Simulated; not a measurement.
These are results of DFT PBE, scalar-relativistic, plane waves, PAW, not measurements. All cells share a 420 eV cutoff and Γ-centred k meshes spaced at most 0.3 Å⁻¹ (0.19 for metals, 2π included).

All energies are static (0 K, no zero-point motion). Larger cells and other orderings weren't all tried, so the list isn't exhaustive. The k mesh leaves about 4 meV/atom of noise in metals. No run is spin-polarised.

5 distinct structures were compared, and only named types are asked about.

(1) Which is lower for Cd₃P₂, the A-type sesquioxide or the tetradymite structure, and by how much?

(2) Which is lower for Cd₃P₂, the A-type sesquioxide or the corundum structure, and by how much?

(3) Which is lower for Cd₃P₂, the corundum or the tetradymite structure, and by how much?

Answers

(1) The A-type sesquioxide structure, by 125 meV/atom. It takes 22.0 Å³/atom against 22.4.

(2) The corundum structure, by 15 meV/atom. It takes 23.7 Å³/atom against 22.0.

(3) The corundum structure, by 140 meV/atom. It takes 23.7 Å³/atom against 22.4.

Cost: 8 of the runs behind this (PBE cell relaxation; inputs of 2 to 40 atoms) took 12 s to 27 min of wall time each (median 2.4 min), on 1 to 4 threads of various AMD EPYC and Arm Neoverse processors (where recorded). Some hosts were shared, and the program was a development build.
